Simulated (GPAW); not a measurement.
Crystal: Mn3Si.

```
Mn Si
1.0
     0.00000    2.86100    2.86100
     2.86100    0.00000    2.86100
     2.86100    2.86100    0.00000
Mn Si
3 1
Cartesian
  4.2915 4.2915 4.2915
  1.4305 1.4305 1.4305
  2.8610 2.8610 2.8610
  0.0000 0.0000 0.0000
```

```yaml
Program: GPAW 26.7.0
Task: relaxation of cell and atoms
Functional: PBEsol
Dispersion: D3(BJ)
Potentials_or_basis: PAW data sets generated in the run's folder for this functional
Cutoff: 600 eV
Basis: pw
k_mesh: 6 × 6 × 6
Occupations: fermi-dirac, width 0.05 eV
Spin: collinear spin, ferromagnetic start
Starting_moments: "[4.0, 4.0, 4.0, 0.0] μB"
```

At the start: pressure -19.4 GPa; volume 11.71 Å³/atom.

**Question.** Where does the relaxation end?

**Answer.** Over 5 steps the energy falls by 72.2 meV/atom and the volume is 10.61 Å³/atom (-9.4 %); space group Fm-3m (No. 225, to 0.05 Å); moment 1.09 μB per cell.

The path:
| step | energy change (eV) | largest force (eV/Å) | pressure (GPa) | volume (Å³) |
| --- | --- | --- | --- | --- |
| 1 | 0.0000 | 0.0000 | -19.42 | 46.84 |
| 2 | -0.0798 | 0.0000 | -17.00 | 46.13 |
| 3 | -0.2836 | 0.0000 | 2.95 | 41.95 |
| 4 | -0.2889 | 0.0000 | -0.30 | 42.50 |
| 5 | -0.2888 | 0.0000 | -0.01 | 42.44 |

Final structure:
```
CELL_PARAMETERS angstrom
0.00000 2.76862 2.76862
2.76862 0.00000 2.76862
2.76862 2.76862 0.00000
ATOMIC_POSITIONS crystal
Mn 0.75000 0.75000 0.75000
Mn 0.25000 0.25000 0.25000
Mn 0.50000 0.50000 0.50000
Si 0.00000 0.00000 0.00000
```

Caveat: each step starts from the last one's moments, so a moment once lost doesn't come back; the real-space grid changes only in steps as the cell moves; pairwise dispersion overbinds metals, which lowers pressure and volume.

Time and hardware: the PBEsol+D3(BJ) cell relaxation behind this (4 atoms in its input) needed 9.2 min of wall time on one thread of Arm Neoverse V2. The host was shared, so the time is rough.
